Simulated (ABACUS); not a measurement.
Crystal: LiB.

```
B Li
1.0
     4.00970    0.00000    0.00000
    -2.00485    3.47251    0.00000
     0.00000    0.00000    3.09538
B Li
2 2
Direct
  0.00000 0.00000 0.75000
  0.00000 0.00000 0.25000
  0.66667 0.33333 0.75000
  0.33333 0.66667 0.25000
```

The cell comes from a database or a generator and needn't be the stable form of this composition.

```yaml
Program: ABACUS 3.10.1
Task: single point
Functional: PBE
Potentials_or_basis: PseudoDojo NC SR 0.4.1 PBE standard
Cutoff: 1034 eV
Density_cutoff: 4136 eV
Basis: plane waves
k_mesh: 8 × 8 × 9
Occupations: fermi-dirac, width 0.05 eV
Spin: no spin polarisation
```

On this cell: pressure 0.8 GPa; largest force under 0.003 eV/Å; band gap on the k mesh none (metal or under the smearing width).

The same run follows on a disturbed copy (atoms moved at random, drawn with an rms of 0.05 Å):

```
B Li
1.0
     4.00970    0.00000    0.00000
    -2.00485    3.47251    0.00000
     0.00000    0.00000    3.09538
B Li
2 2
Direct
  0.00440 0.00853 0.75544
  0.99304 0.98809 0.24422
  0.65563 0.33506 0.75013
  0.33248 0.66167 0.24725
```

**Question.** What does the disturbed cell give?

**Answer.** The energy (extrapolated to zero smearing) moves by +9.5 meV/atom; pressure 1.0 GPa; largest force 1.420 eV/Å; band gap on the k mesh none (metal or under the smearing width).

Forces in eV/Å, atoms in the order of the input:
```
B   -0.150 -0.292 -1.381
B    0.050  0.285  1.382
Li   0.180  0.055  0.023
Li  -0.081 -0.048 -0.024
```

Stress tensor (GPa, compression positive):
```
 0.99  0.08 -0.03
 0.08 -1.10 -0.33
-0.03 -0.33  3.10
```

Run times: of two timed runs behind this (PBE single point; inputs of 4 atoms), the shorter needed 5 s of wall time and the longer 28 s, on 4 MPI ranks of Intel Xeon Platinum 8559C (Emerald Rapids). Launch command: `OMP_NUM_THREADS=1 mpirun -np 4 abacus > log`. The hosts were shared with other jobs.
